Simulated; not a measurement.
The system is CaNi3.

```xyz
12
Lattice="2.4886 1.4368 7.9971 -2.4886 1.4368 7.9971 0.0000 -2.8736 7.9971" Properties=species:S:1:pos:R:3 pbc="T T T"
Ni    0.0000    0.0000   11.9956
Ni    0.0000    0.0000    7.9779
Ni    0.0000    0.0000   16.0133
Ni    1.2382   -0.7149    9.9408
Ni    0.0000    1.4297    9.9408
Ni   -1.2382   -0.7149    9.9408
Ni   -1.2382    0.7149   14.0504
Ni    0.0000   -1.4297   14.0504
Ni    1.2382    0.7149   14.0504
Ca    0.0000    0.0000    0.0000
Ca    0.0000    0.0000    3.3661
Ca    0.0000    0.0000   20.6251
```

The cell is a database's computed one.

Base run:

```yaml
Program: an electronic-structure code
Functional: r2SCAN
Potentials_or_basis: built-in PAW
Cutoff: 500 eV
Density_cutoff: 2000 eV
k_mesh: 6 × 6 × 6
Occupations: fermi-dirac, width 0.05 eV
Spin: collinear spin, ferromagnetic start
Starting_moments: "[1.0, 1.0, 1.0, 1.0, 1.0, 1.0, 1.0, 1.0, 1.0, 0.0, 0.0, 0.0] μB"
```

Its results: band gap on the k mesh none (metal or under the smearing width); pressure -1.1 GPa; net moment 3.34 μB per cell; site moments Ni +0.32, +0.54, +0.46; Ca -0.04, -0.06 μB; largest force 0.135 eV/Å.

Task: The run is repeated on the same cell with these changes: functional from r2SCAN to BLYP; cutoff from 500 eV to 420 eV; density cutoff from 2000 eV to 1680 eV. What comes out?

Result: Band gap on the k mesh none (metal or under the smearing width); pressure 7.5 GPa; net moment 2.16 μB per cell; site moments Ni +0.16, +0.33, +0.28; Ca -0.02 μB; largest force 0.117 eV/Å.

Caveats: the PAW data sets come from PBE, with cores solved anew for the run's functional, which leaves a small shift of forces and pressure; the magnetic or orbital state may not be the lowest (some runs); the potentials were made for another functional, which shifts forces and pressure (some runs).

Not every run made on this cell is shown here.

Wall times with 12 atoms in the input: BLYP band structure, 2.8 min; r2SCAN band structure, 4.2 min. They ran on 4 threads of Intel Xeon at 2.5 GHz (Skylake/Cascade Lake). Launch command: `dft run input.yaml --threads 4 --pin off --max-ram 11264MiB --backend cpu --events-out ev --progress --plain --runs-dir out`. The times give a sense of scale, and aren't a controlled comparison. The hosts were shared, so the times are rough. The program was a development build.
